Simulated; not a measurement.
# An input for Sr3Ti2O7

```yaml
crystal:
  lattice:
    - [-1.9495, 1.9495, 10.2]
    - [1.9495, -1.9495, 10.2]
    - [1.9495, 1.9495, -10.2]
  atoms:
    - { symbol: Sr, position: [0.5, 0.5, 0.0] }
    - { symbol: Sr, position: [0.315, 0.315, 0.0] }
    - { symbol: Sr, position: [0.685, 0.685, 0.0] }
    - { symbol: Ti, position: [0.095, 0.095, 0.0] }
    - { symbol: Ti, position: [0.905, 0.905, 0.0] }
    - { symbol: O, position: [0.0, 0.0, 0.0] }
    - { symbol: O, position: [0.19, 0.19, 0.0] }
    - { symbol: O, position: [0.81, 0.81, 0.0] }
    - { symbol: O, position: [0.595, 0.095, 0.5] }
    - { symbol: O, position: [0.095, 0.595, 0.5] }
    - { symbol: O, position: [0.405, 0.905, 0.5] }
    - { symbol: O, position: [0.905, 0.405, 0.5] }
kpoints:
  mp_grid: { grid: [11, 11, 11] }
scf:
  occupations: { method: fermi_dirac, width: 0.02 }
  max_iter: 100
hamiltonian:
  xc: pbe
  pseudopotentials: { kind: paw }
  hubbard: { sites: [{ species: O, l: f, u_eff: 4.0 }] }
output:
  forces: true
  stress: true
  populations: true
  efg:
    quadrupole_moments_barn: { Sr: 0.305, Ti: 0.247, O: -0.02558 }
    contact_densities: true
```

```sh
dft run input.yaml --threads 4 --pin off --max-ram 8192MiB --backend cpu --events-out ev --progress --plain --runs-dir out
```

(1) Does this calculation finish, and if not, why?

Answers

(1) The input was rejected before any iteration. The input holds a U on a shell that isn't there. The program says:

```
Error: inconsistent input (hamiltonian.hubbard.sites[].l, hamiltonian.hubbard.sites[].shell): the file of O doesn't list 4f, and it can't be added: PBE doesn't bind the shell 4f of the free atom, whose level lies at +1.15 eV. Type an atom or ion with it (hamiltonian.pseudopotentials.projection_atoms), take another file or name another shell
```

Against a sound input the change was `hamiltonian.hubbard`: not typed → {sites: [{species: O, l: f, u_eff: 4.0}]}; `scf.max_iter`: not typed → 100.

With the sound settings the run converges and gives V_zz (10²¹ V/m²) Sr1 0.48 (η 0.00), Sr2 -3.10 (η 0.00), Ti -1.77 (η 0.00), O6 0.53 (η 0.00), O7 -0.58 (η 0.00), O9 1.15 (η 0.84); a site carries the number of its first atom in the input. At this cell the principal stresses reach 6 GPa in size with PBE, which can matter for small gradients. The largest force is 1.1 eV/Å, so the atoms aren't at the calculated equilibrium and relaxing them would move these values. Without spin–orbit coupling (the program notes it for Sr) the gradients can shift by some per cent, and by up to a factor of two, as the program warns.
